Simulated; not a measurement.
**SrAlSi: frozen-core PAW against all-electron methods**

```
Sr Al Si
1.0
     4.24978    0.00000    0.00000
    -2.12489    3.68042    0.00000
     0.00000    0.00000    4.77950
Sr Al Si
1 1 1
Direct
  0.00000 0.00000 0.00000
  0.66667 0.33333 0.50000
  0.33333 0.66667 0.50000
```

Atoms are numbered in the order listed.

The cell is the one relaxed in the Materials Project (mp-3698), not relaxed further here; entries there can be hypothetical.

All numbers are computed: DFT, LDA, PAW with the program's default frozen-core files, scalar-relativistic; DFT, LDA, all-electron PAW with datasets made for the crystal, scalar-relativistic; DFT, LDA, all-electron LAPW, scalar-relativistic.

For PAW: a Γ-centred 9×9×7 k mesh, Fermi–Dirac smearing of 0.05 eV, cutoff 420 eV, no spin polarisation; the PAW files were made with PBE, and the program remakes their frozen cores for this functional. The crystal-made all-electron datasets (AE datasets) take a cutoff of 220 eV at this cell. LAPW targets a basis error of 0.5 meV/atom. The runs share mesh, smearing and spin set-up. Plane-wave (PAW) pressures include the program's estimate of the Pulay term.

Stress and pressure are positive in compression.

Spin–orbit coupling is left out, which moves gradients at and beside heavy atoms by some per cent and at worst by a factor of two.

In a metal, gradients converge slowly with the k mesh: the values move by tens of per cent from one mesh to another, at times in sign, so only the comparison on one mesh counts.

Levels count from the Fermi level.

```csv
quantity,PAW,AE datasets,LAPW
pressure (GPa),-2.94,-2.97,-2.96
stress xx (GPa),-2.81,-2.84,-2.84
stress zz (GPa),-3.20,-3.21,-3.21
highest filled level at M (eV),-0.627,-0.626,-0.626
lowest empty level at M (eV),1.372,1.371,1.371
highest filled level at L (eV),-1.213,-1.214,-1.214
lowest empty level at L (eV),0.781,0.782,0.782
highest filled level at K (eV),-0.093,-0.095,-0.095
lowest empty level at K (eV),1.981,1.983,1.983
field gradient Vzz at Sr1 (10²¹ V/m²),1.52,1.51,–
field gradient Vzz at Al2 (10²¹ V/m²),?,0.76,–
```

(1) Fill in "PAW" for the row "field gradient Vzz at Al2 (10²¹ V/m²)".

Answers

(1) 0.83.

Cost: 3 timed runs behind this (inputs of 3 atoms) needed 6.6 to 26 s of wall time each, on one thread (processor not recorded). The program was a development build.
